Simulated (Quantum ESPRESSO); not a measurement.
# SnPt (P6_3/mmc) in Quantum ESPRESSO: a series of runs

Runs on SnPt. Level: LDA. Tasks: single point, equation of state.

Program: Quantum ESPRESSO 7.5. These are calculated values, not measurements. Logs are shortened: lines on timing, memory, paths and dates and some standing lists are left out, and cuts for length are marked.

### 1 The structure

The structure is hexagonal, space group P6_3/mmc (No. 194). Conventional cell: a = 4.101 Å, b = 4.101 Å, c = 5.441 Å, α = 90.00°, β = 90.00°, γ = 120.00°. Pt (site symmetry -3m) has 2 Pt at 2.72 Å and 6 Sn at 2.73 Å as nearest neighbours. Sn (site symmetry -6m2) is surrounded by 6 Pt at 2.73 Å.

### 2 Single point, LDA, 18.63 Å³/atom

pw.in

```
&CONTROL
  calculation = 'scf'
  prefix = 'pwscf'
  outdir = './tmp'
  pseudo_dir = './pseudo'
  tprnfor = .true.
  tstress = .true.
  disk_io = 'nowf'
/
&SYSTEM
  ibrav = 0
  nat = 4
  ntyp = 2
  ecutwfc = 68
  ecutrho = 544
  nbnd = 40
  occupations = 'smearing'
  smearing = 'fd'
  degauss = 0.00367493
/
&ELECTRONS
  conv_thr = 8d-10
  electron_maxstep = 120
  mixing_beta = 0.5
/
ATOMIC_SPECIES
Pt   195.0840 pt_lda_v1.4.uspp.F.UPF
Sn   118.7100 sn_lda_v1.4.uspp.F.UPF
CELL_PARAMETERS angstrom
   4.0176744663    0.0000000000    0.0000000000
  -2.0088372331    3.4794081520    0.0000000000
   0.0000000000    0.0000000000    5.3294382245
ATOMIC_POSITIONS crystal
Pt     0.0000000000    0.0000000000    0.5000000000
Pt     0.0000000000    0.0000000000    0.0000000000
Sn     0.6666666667    0.3333333333    0.7500000000
Sn     0.3333333333    0.6666666667    0.2500000000
K_POINTS automatic
8 8 5 0 0 0
```

Potentials or basis: GBRV 1.5 LDA.

Run with:

```sh
OMP_NUM_THREADS=1 mpirun -n 2 pw.x -nk 2 -in pw.in > pw.out
```

pw.out:

```text
This program is part of the open-source Quantum ESPRESSO suite
     for quantum simulation of materials; please cite
[... 6 lines left out ...]
     using ibrav=0 with symmetry is DISCOURAGED, use correct ibrav instead

     K-points division:     npool     =       2
     Subspace diagonalization in iterative solution of the eigenvalue problem:
     a serial algorithm will be used

     G-vector sticks info
     --------------------
     sticks:   dense  smooth     PW     G-vecs:    dense   smooth      PW
     Sum        2161    1069    313               107859    37997    5861

     Using Slab Decomposition

     bravais-lattice index     =            0
     lattice parameter (alat)  =       7.5923  a.u.
     unit-cell volume          =     502.7570 (a.u.)^3
     number of atoms/cell      =            4
     number of atomic types    =            2
     number of electrons       =        60.00
     number of Kohn-Sham states=           40
     kinetic-energy cutoff     =      68.0000  Ry
     charge density cutoff     =     544.0000  Ry
     scf convergence threshold =      8.0E-10
     mixing beta               =       0.5000
     number of iterations used =            8  plain     mixing
     Exchange-correlation=  SLA  PZ   NOGX NOGC
                           (   1   1   0   0   0   0   0)

     celldm(1)=   7.592304  celldm(2)=   0.000000  celldm(3)=   0.000000
     celldm(4)=   0.000000  celldm(5)=   0.000000  celldm(6)=   0.000000

     crystal axes: (cart. coord. in units of alat)
               a(1) = (   1.000000   0.000000   0.000000 )
               a(2) = (  -0.500000   0.866025   0.000000 )
               a(3) = (   0.000000   0.000000   1.326498 )

     reciprocal axes: (cart. coord. in units 2 pi/alat)
               b(1) = (  1.000000  0.577350 -0.000000 )
               b(2) = (  0.000000  1.154701  0.000000 )
               b(3) = (  0.000000 -0.000000  0.753865 )

     PseudoPot. # 1 for Pt read from file:
     pt_lda_v1.4.uspp.F.UPF
     Pseudo is Ultrasoft + core correction, Zval = 16.0
     Generated by new atomic code, or converted to UPF format
     Using radial grid of  985 points,  6 beta functions with:
                l(1) =   0
                l(2) =   0
                l(3) =   1
                l(4) =   1
                l(5) =   2
                l(6) =   2
     Q(r) pseudized with  8 coefficients,  rinner =    1.300   1.300   1.300
                                                       1.300   1.300

     PseudoPot. # 2 for Sn read from file:
     sn_lda_v1.4.uspp.F.UPF
     Pseudo is Ultrasoft + core correction, Zval = 14.0
     Generated by new atomic code, or converted to UPF format
     Using radial grid of  891 points,  6 beta functions with:
                l(1) =   0
                l(2) =   0
                l(3) =   1
                l(4) =   1
                l(5) =   2
                l(6) =   2
     Q(r) pseudized with  8 coefficients,  rinner =    1.350   1.350   1.350
                                                       1.350   1.350

     atomic species   valence    mass     pseudopotential
     Pt               16.00   195.08400     Pt( 1.00)
     Sn               14.00   118.71000     Sn( 1.00)

     24 Sym. Ops., with inversion, found (12 have fractional translation)

   Cartesian axes

     site n.     atom                  positions (alat units)
         1        Pt     tau(   1) = (   0.0000000   0.0000000   0.6632491  )
         2        Pt     tau(   2) = (   0.0000000   0.0000000   0.0000000  )
         3        Sn     tau(   3) = (   0.5000000   0.2886751   0.9948737  )
         4        Sn     tau(   4) = (  -0.0000000   0.5773503   0.3316246  )

     number of k points=    30  Fermi-Dirac smearing, width (Ry)=  0.0037
                       cart. coord. in units 2pi/alat
        k(    1) = (   0.0000000   0.0000000   0.0000000), wk =   0.0062500
        k(    2) = (   0.0000000   0.0000000   0.1507729), wk =   0.0125000
        k(    3) = (   0.0000000   0.0000000   0.3015458), wk =   0.0125000
        k(    4) = (   0.0000000   0.1443376   0.0000000), wk =   0.0375000
        k(    5) = (   0.0000000   0.1443376   0.1507729), wk =   0.0750000
        k(    6) = (   0.0000000   0.1443376   0.3015458), wk =   0.0750000
[... 22 lines left out ...]
        k(   29) = (   0.2500000   0.5773503   0.1507729), wk =   0.0750000
        k(   30) = (   0.2500000   0.5773503   0.3015458), wk =   0.0750000

     Dense  grid:   107859 G-vectors     FFT dimensions: (  60,  60,  80)

     Smooth grid:    37997 G-vectors     FFT dimensions: (  40,  40,  54)

     Initial potential from superposition of free atoms

     starting charge      56.9999, renormalised to      60.0000

     negative rho (up, down):  3.777E-01 0.000E+00
     Starting wfcs are   42 randomized atomic wfcs

     Self-consistent Calculation

     iteration #  1     ecut=    68.00 Ry     beta= 0.50
     Davidson diagonalization with overlap
     ethr =  1.00E-02,  avg # of iterations =  6.1

     negative rho (up, down):  3.374E-01 0.000E+00

     total energy              =    -737.41730656 Ry
     estimated scf accuracy    <       6.07116580 Ry

     iteration #  2     ecut=    68.00 Ry     beta= 0.50
     Davidson diagonalization with overlap
     ethr =  1.00E-02,  avg # of iterations =  2.0

     negative rho (up, down):  3.453E-01 0.000E+00

     total energy              =    -739.11334133 Ry
     estimated scf accuracy    <       2.57289578 Ry

     iteration #  3     ecut=    68.00 Ry     beta= 0.50
     Davidson diagonalization with overlap
     ethr =  4.29E-03,  avg # of iterations =  2.0

     negative rho (up, down):  3.410E-01 0.000E+00

     total energy              =    -739.57928688 Ry
     estimated scf accuracy    <       0.01820197 Ry

     iteration #  4     ecut=    68.00 Ry     beta= 0.50
     Davidson diagonalization with overlap
     ethr =  3.03E-05,  avg # of iterations =  6.2
[... 37 lines left out ...]
     negative rho (up, down):  3.395E-01 0.000E+00

     total energy              =    -739.58827982 Ry
     estimated scf accuracy    <       0.00000004 Ry

     iteration #  9     ecut=    68.00 Ry     beta= 0.50
     Davidson diagonalization with overlap
     ethr =  6.06E-11,  avg # of iterations =  6.3

[... 30 lines left out ...]

   -36.1539 -36.0331 -35.9733 -35.9733 -35.9613 -35.9613  -4.3392  -4.3392
    -4.3192  -4.3192  -4.2831  -4.2831  -4.2820  -4.2750  -4.2723  -4.2723
     6.1202   7.2729  12.1002  12.1002  12.1367  12.8319  12.8319  12.8938
    13.2334  13.2334  13.8882  13.8882  17.7453  19.1981  20.9280  20.9280
    22.0711  22.0711  22.7980  24.1952  24.5245  24.5245  25.1393  25.1393

          k = 0.0000 0.1443 0.0000 (  4745 PWs)   bands (ev):

   -36.2869 -35.9872 -35.9867 -35.9483 -35.9480 -35.8959  -4.3689  -4.3631
    -4.3170  -4.3068  -4.2964  -4.2815  -4.2795  -4.2599  -4.2552  -4.2449
     5.3611   9.9189  10.8014  10.9581  11.4241  12.0812  12.5706  12.6635
    13.5698  13.7807  15.1135  15.1487  17.6433  18.5014  18.5140  20.7375
    22.2211  22.7896  22.8123  24.0065  24.9041  25.0048  25.5598  25.8969
[... 43 lines left out ...]
   -36.2864 -35.9899 -35.9873 -35.9503 -35.9488 -35.8959  -4.3556  -4.3539
    -4.3435  -4.2915  -4.2766  -4.2764  -4.2667  -4.2535  -4.2500  -4.2450
     6.9841   8.7883  10.3650  11.4072  11.6092  12.2176  13.2531  13.5181
    13.9171  14.0871  14.6416  14.9917  15.1722  16.1565  16.6887  19.0414
    20.4075  22.4232  23.7175  23.8498  23.9447  24.4538  27.5205  28.3146

          k = 0.0000 0.4330 0.1508 (  4763 PWs)   bands (ev):

   -36.2499 -35.9862 -35.9836 -35.9541 -35.9524 -35.9340  -4.3572  -4.3487
    -4.3322  -4.3049  -4.2849  -4.2742  -4.2691  -4.2532  -4.2480  -4.2399
     7.2010   8.7198  10.5880  11.5931  11.6457  11.8234  13.2687  13.3752
    13.9167  14.0226  14.3414  14.5020  15.1092  16.4422  17.0655  18.9686
    21.1325  21.8642  22.2901  23.0203  26.0967  26.3078  27.5573  28.5917

          k = 0.0000 0.4330 0.3015 (  4763 PWs)   bands (ev):

   -36.1535 -36.0328 -35.9763 -35.9740 -35.9640 -35.9621  -4.3501  -4.3332
    -4.3312  -4.3098  -4.3082  -4.2845  -4.2586  -4.2492  -4.2476  -4.2388
     7.7594   8.3813  10.9550  11.1972  12.1228  12.2423  12.8730  13.2656
    13.5480  13.7541  13.7834  14.0094  15.2722  15.8154  18.4614  20.0262
    20.0542  21.2660  22.3766  23.2466  26.3280  27.4880  28.2069  29.1108

          k = 0.0000-0.5774 0.0000 (  4736 PWs)   bands (ev):

   -36.2863 -35.9905 -35.9874 -35.9507 -35.9489 -35.8959  -4.3643  -4.3508
    -4.3505  -4.2832  -4.2705  -4.2703  -4.2632  -4.2556  -4.2464  -4.2450
     7.7047   8.6138   9.7421  11.3661  11.4638  12.3023  13.6103  13.6559
    14.1551  14.7095  14.9713  15.0174  15.1558  15.1791  15.5405  18.5589
    20.1457  22.6169  23.1612  23.6300  24.1570  24.6365  29.0498  29.1106

          k = 0.0000-0.5774 0.1508 (  4766 PWs)   bands (ev):

   -36.2498 -35.9867 -35.9837 -35.9545 -35.9526 -35.9340  -4.3617  -4.3460
    -4.3415  -4.2924  -4.2828  -4.2796  -4.2653  -4.2485  -4.2459  -4.2358
     7.8942   8.6259   9.9380  11.5534  11.6424  11.9599  13.6711  13.7290
    13.8429  14.2267  14.3990  14.6683  14.7816  14.9699  16.6688  19.2768
    20.6206  21.7027  22.4264  22.8118  26.2477  26.3119  28.9838  29.0576

          k = 0.0000-0.5774 0.3015 (  4786 PWs)   bands (ev):

   -36.1534 -36.0328 -35.9768 -35.9741 -35.9645 -35.9622  -4.3494  -4.3318
    -4.3245  -4.3177  -4.3091  -4.2907  -4.2540  -4.2452  -4.2430  -4.2332
     8.2994   8.5759  10.4645  11.2003  12.0943  12.2483  12.9214  13.3012
    13.8387  13.9078  14.0736  14.1711  14.3973  14.5370  18.1255  19.7923
    20.5018  21.2747  22.5441  23.3025  26.6195  26.7682  28.8248  29.4100

          k = 0.1250 0.2165 0.0000 (  4756 PWs)   bands (ev):

   -36.2867 -35.9881 -35.9870 -35.9489 -35.9483 -35.8959  -4.3671  -4.3478
    -4.3171  -4.3086  -4.2970  -4.2785  -4.2743  -4.2634  -4.2525  -4.2460
     5.7990   9.4039  10.8965  11.2985  11.4412  12.2099  12.7136  13.0514
    13.3252  13.9023  15.0703  15.1509  16.0785  17.4784  18.2154  21.0447
    21.5709  21.9528  23.2002  23.8180  23.8513  25.3748  26.0348  26.8784

          k = 0.1250 0.2165 0.1508 (  4765 PWs)   bands (ev):

   -36.2502 -35.9844 -35.9833 -35.9527 -35.9520 -35.9340  -4.3583  -4.3483
    -4.3233  -4.3046  -4.2969  -4.2782  -4.2703  -4.2654  -4.2567  -4.2497
     6.0420   8.8698  11.1879  11.2239  11.6159  12.4164  12.6915  13.1750
    13.4941  13.7317  14.5170  14.6358  16.7611  17.6580  18.4613  20.3650
    20.5104  22.7699  22.8518  23.8068  24.3125  25.2192  26.6285  27.0389

          k = 0.1250 0.2165 0.3015 (  4743 PWs)   bands (ev):

   -36.1537 -36.0330 -35.9746 -35.9737 -35.9625 -35.9617  -4.3453  -4.3361
    -4.3356  -4.3126  -4.2875  -4.2787  -4.2706  -4.2680  -4.2620  -4.2546
     6.7323   7.7593  11.5012  11.9454  12.1631  12.3116  12.5915  13.2583
    13.3520  13.4236  13.8137  13.8977  17.8087  18.0910  19.0263  19.3613
    19.9136  21.6601  23.2830  23.6882  24.6463  25.2560  26.5272  26.9689
[... 75 lines left out ...]
   -36.2862 -35.9897 -35.9886 -35.9503 -35.9497 -35.8959  -4.3957  -4.3212
    -4.3148  -4.2994  -4.2981  -4.2925  -4.2535  -4.2436  -4.2416  -4.2308
     8.3414   8.5880   9.5706  11.2190  11.3499  12.6487  12.7788  13.2174
    13.9282  14.5536  14.6889  15.0325  15.1052  15.9348  16.9294  18.7559
    19.5951  20.3100  21.0652  24.6253  26.8741  27.3584  28.0542  29.3358

          k = 0.2500 0.5774 0.1508 (  4768 PWs)   bands (ev):

   -36.2497 -35.9860 -35.9849 -35.9541 -35.9534 -35.9340  -4.3811  -4.3228
    -4.3209  -4.3079  -4.2911  -4.2814  -4.2575  -4.2485  -4.2414  -4.2380
     8.4386   8.6154   9.9014  11.3111  11.4437  12.6687  12.7637  13.1426
    13.8798  14.1923  14.3134  14.9275  15.1140  15.4769  16.3790  17.9890
    20.6683  21.0535  22.6703  24.7154  26.6707  27.0579  28.0656  29.1538

          k = 0.2500 0.5774 0.3015 (  4781 PWs)   bands (ev):

   -36.1534 -36.0328 -35.9762 -35.9752 -35.9640 -35.9632  -4.3433  -4.3299
    -4.3295  -4.2995  -4.2883  -4.2839  -4.2728  -4.2703  -4.2365  -4.2359
     8.5919   8.6485  10.8521  11.4319  11.6960  12.4044  12.8087  13.0566
    13.3182  13.7159  13.7832  13.9930  15.1845  15.6174  16.1634  16.9560
    22.7492  23.0574  24.5309  24.7311  25.8766  26.8818  27.1609  27.4942

     the Fermi energy is    17.2499 ev

!    total energy              =    -739.58827998 Ry
     estimated scf accuracy    <          5.4E-10 Ry
     smearing contrib. (-TS)   =      -0.00049470 Ry
     internal energy E=F+TS    =    -739.58778527 Ry

     The total energy is F=E-TS. E is the sum of the following terms:
     one-electron contribution =    -171.43018291 Ry
     hartree contribution      =     135.08010037 Ry
     xc contribution           =    -198.95713933 Ry
     ewald contribution        =    -504.28056340 Ry

     convergence has been achieved in  10 iterations

     negative rho (up, down):  3.395E-01 0.000E+00

     Forces acting on atoms (cartesian axes, Ry/au):

     atom    1 type  1   force =     0.00000000    0.00000000    0.00000000
     atom    2 type  1   force =     0.00000000    0.00000000    0.00000000
     atom    3 type  2   force =     0.00000000    0.00000000    0.00000000
     atom    4 type  2   force =    -0.00000000    0.00000000    0.00000000

     Total force =     0.000000     Total SCF correction =     0.000000

     Computing stress (Cartesian axis) and pressure

     negative rho (up, down):  3.395E-01 0.000E+00
          total   stress  (Ry/bohr**3)                   (kbar)     P=       87.87
   0.00058261  -0.00000000   0.00000000           85.70       -0.00        0.00
  -0.00000000   0.00058261  -0.00000000           -0.00       85.70       -0.00
   0.00000000   0.00000000   0.00062677            0.00        0.00       92.20

=------------------------------------------------------------------------------=
   JOB DONE.
=------------------------------------------------------------------------------=
```

Run time: 56 s. Hardware: 2 MPI ranks of Arm Neoverse V2, shared host; peak memory 0.6 GiB.

What came out:

- Free energy: -10062.6112 eV
- Pressure: 8.8 GPa
- Band gap on the k mesh: none (metal or under the smearing width)

### 3 Single point, LDA, 19.02 Å³/atom

Changes to pw.in since step 2:

```diff
@@ -29,5 +29,5 @@
 CELL_PARAMETERS angstrom
-   4.0176744663    0.0000000000    0.0000000000
-  -2.0088372331    3.4794081520    0.0000000000
-   0.0000000000    0.0000000000    5.3294382245
+   4.0459688807    0.0000000000    0.0000000000
+  -2.0229844403    3.5039118336    0.0000000000
+   0.0000000000    0.0000000000    5.3669707162
 ATOMIC_POSITIONS crystal
```

Potentials or basis: GBRV 1.5 LDA.

Run with:

```sh
OMP_NUM_THREADS=1 mpirun -n 2 pw.x -nk 2 -in pw.in > pw.out
```

Run time: 66 s. Hardware: 2 MPI ranks of Arm Neoverse V2, shared host; peak memory 0.62 GiB.

It converged, with:

| Property | Result |
| --- | --- |
| Free energy | -10062.6806 eV |
| Pressure | 4.7 GPa |
| Band gap on the k mesh | none (metal or under the smearing width) |

### 4 Single point, LDA, 19.42 Å³/atom

Changes to pw.in since step 3:

```diff
@@ -29,5 +29,5 @@
 CELL_PARAMETERS angstrom
-   4.0459688807    0.0000000000    0.0000000000
-  -2.0229844403    3.5039118336    0.0000000000
-   0.0000000000    0.0000000000    5.3669707162
+   4.0738729961    0.0000000000    0.0000000000
+  -2.0369364980    3.5280775064    0.0000000000
+   0.0000000000    0.0000000000    5.4039854770
 ATOMIC_POSITIONS crystal
```

Run with:

```sh
OMP_NUM_THREADS=1 mpirun -n 2 pw.x -nk 2 -in pw.in > pw.out
```

Wall time 67 s (2 MPI ranks of Arm Neoverse V2, shared host); peak memory 0.62 GiB.

The run converged. Its results:

```yaml
Free_energy: -10062.7116 eV
Pressure: 1.1 GPa
Band_gap_on_the_k_mesh: none (metal or under the smearing width)
```

### 5 Single point, LDA, 19.81 Å³/atom

Changes to pw.in since step 4:

```diff
@@ -29,5 +29,5 @@
 CELL_PARAMETERS angstrom
-   4.0738729961    0.0000000000    0.0000000000
-  -2.0369364980    3.5280775064    0.0000000000
-   0.0000000000    0.0000000000    5.4039854770
+   4.1014000000    0.0000000000    0.0000000000
+  -2.0507000000    3.5519165911    0.0000000000
+   0.0000000000    0.0000000000    5.4405000000
 ATOMIC_POSITIONS crystal
```

Run with:

```sh
OMP_NUM_THREADS=1 mpirun -n 2 pw.x -nk 2 -in pw.in > pw.out
```

Run time: 73 s. Hardware: 2 MPI ranks of Arm Neoverse V2, shared host; peak memory 0.62 GiB.

It converged, with:

```yaml
Free_energy: -10062.7092 eV
Pressure: -2.1 GPa
Band_gap_on_the_k_mesh: none (metal or under the smearing width)
```

### 6 Single point, LDA, 20.21 Å³/atom

Changes to pw.in since step 5:

```diff
@@ -29,5 +29,5 @@
 CELL_PARAMETERS angstrom
-   4.1014000000    0.0000000000    0.0000000000
-  -2.0507000000    3.5519165911    0.0000000000
-   0.0000000000    0.0000000000    5.4405000000
+   4.1285623810    0.0000000000    0.0000000000
+  -2.0642811905    3.5754399031    0.0000000000
+   0.0000000000    0.0000000000    5.4765308514
 ATOMIC_POSITIONS crystal
```

Potentials or basis: GBRV 1.5 LDA.

Run with:

```sh
OMP_NUM_THREADS=1 mpirun -n 2 pw.x -nk 2 -in pw.in > pw.out
```

It took 75 s on 2 MPI ranks of Arm Neoverse V2, shared host; peak memory 0.64 GiB.

Results (log left out):

| Item | Value |
| --- | --- |
| Free energy | -10062.6767 eV |
| Pressure | -5.0 GPa |
| Band gap on the k mesh | none (metal or under the smearing width) |

### 7 Single point, LDA, 20.61 Å³/atom

Changes to pw.in since step 6:

```diff
@@ -29,5 +29,5 @@
 CELL_PARAMETERS angstrom
-   4.1285623810    0.0000000000    0.0000000000
-  -2.0642811905    3.5754399031    0.0000000000
-   0.0000000000    0.0000000000    5.4765308514
+   4.1553719788    0.0000000000    0.0000000000
+  -2.0776859894    3.5986576959    0.0000000000
+   0.0000000000    0.0000000000    5.5120937365
 ATOMIC_POSITIONS crystal
```

Run with:

```sh
OMP_NUM_THREADS=1 mpirun -n 2 pw.x -nk 2 -in pw.in > pw.out
```

It took 80 s on 2 MPI ranks of Arm Neoverse V2, shared host; peak memory 0.66 GiB.

Results (log left out):

```yaml
Free_energy: -10062.6182 eV
Pressure: -7.4 GPa
Band_gap_on_the_k_mesh: none (metal or under the smearing width)
```

### 8 Single point, LDA, 21.00 Å³/atom

Changes to pw.in since step 7:

```diff
@@ -29,5 +29,5 @@
 CELL_PARAMETERS angstrom
-   4.1553719788    0.0000000000    0.0000000000
-  -2.0776859894    3.5986576959    0.0000000000
-   0.0000000000    0.0000000000    5.5120937365
+   4.1818400299    0.0000000000    0.0000000000
+  -2.0909200149    3.6215797005    0.0000000000
+   0.0000000000    0.0000000000    5.5472035604
 ATOMIC_POSITIONS crystal
```

Run with:

```sh
OMP_NUM_THREADS=1 mpirun -n 2 pw.x -nk 2 -in pw.in > pw.out
```

Wall time 81 s (2 MPI ranks of Arm Neoverse V2, shared host); peak memory 0.66 GiB.

It converged, with:

```
Free energy            : -10062.5367 eV
Pressure               : -9.6 GPa
Band gap on the k mesh : none (metal or under the smearing width)
```

### 9 Equation of state, LDA

Potentials or basis: GBRV 1.5 LDA.

No new run: the results of the series are fitted here.

What came out:

```
Equilibrium volume                        : 19.58 Å³/atom
Bulk modulus at fixed shape and positions : 160 GPa
Pressure derivative of the bulk modulus   : 5.3
```

Energy against volume, from the lowest point:
```
volume (Å³/atom)  energy (meV/atom)
          18.625              25.11
          19.022               7.76
          19.418               0.00
          19.814               0.62
          20.210               8.72
          20.607              23.35
          21.003              43.73
```

Caveat: the cell was scaled at fixed shape and fractional positions, which overstates the stiffness of a crystal with free parameters, most of all of layers and chains.
